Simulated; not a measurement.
InGaP$_{2}$: pressure against volume

InGaP$_{2}$, R3m, a = 3.999 Å, c = 19.686 Å. The structure is a Materials Project entry; whether it is the stable form wasn't checked. The program: PBEsol, PAW, 420 eV, Γ-centred 12×12×12 mesh on 4 atoms, Gaussian smearing 0.02 eV; no spin polarisation. Shape and atoms are relaxed at each volume; pressure is positive in compression.

| V (Å³/atom) | P (GPa) |
| --- | --- |
| 21.356 | 5.20 |
| 22.038 | 2.38 |
| 22.720 | -0.01 |
| 23.401 | -2.03 |
| 24.083 | ? |

**Question.** Take V0 = 22.720 Å³/atom, count pressures from its P0 = -0.01 GPa, fit the third-order Birch–Murnaghan form to the other rows, and predict the missing pressure.

**Answer.** With the Eulerian strain f = ½[(V0/V)^(2/3) − 1] and y = (P − P0)/[3f(1 + 2f)^(5/2)], the form is the line y = B0 + 1.5 B0 (B0′ − 4) f. Rows (f, y): 0.02107, 74.3; 0.01026, 73.8; -0.00975, 72.5. Means f = 0.007193, y = 73.533; Σ(Δf)² = 0.0004890, ΣΔfΔy = 0.02896; the slope is their ratio. y = 73.11 + 59.23 f GPa, so B0 = 73.1 GPa and B0′ = 4 + 2 × (59.23)/(3 × 73.11) = 4.54. At V = 24.083, f = -0.01905, y = 71.98 and P = -3.74 GPa. The run gave -3.75 GPa, so the fit is 0.01 GPa too high, a small miss on the scale of the series. The form still works here, 33 % of the fitted range beyond its end.

Wall times with 4 atoms in the input, where recorded: PBEsol fixed-volume relaxation (4 runs), 2.5 to 2.8 min each; PBEsol cell relaxation, 2.8 min. They ran on one thread of Arm Neoverse V2. Each time covers all that its run computed. The hosts were shared, so the times are rough. The program was a development build.
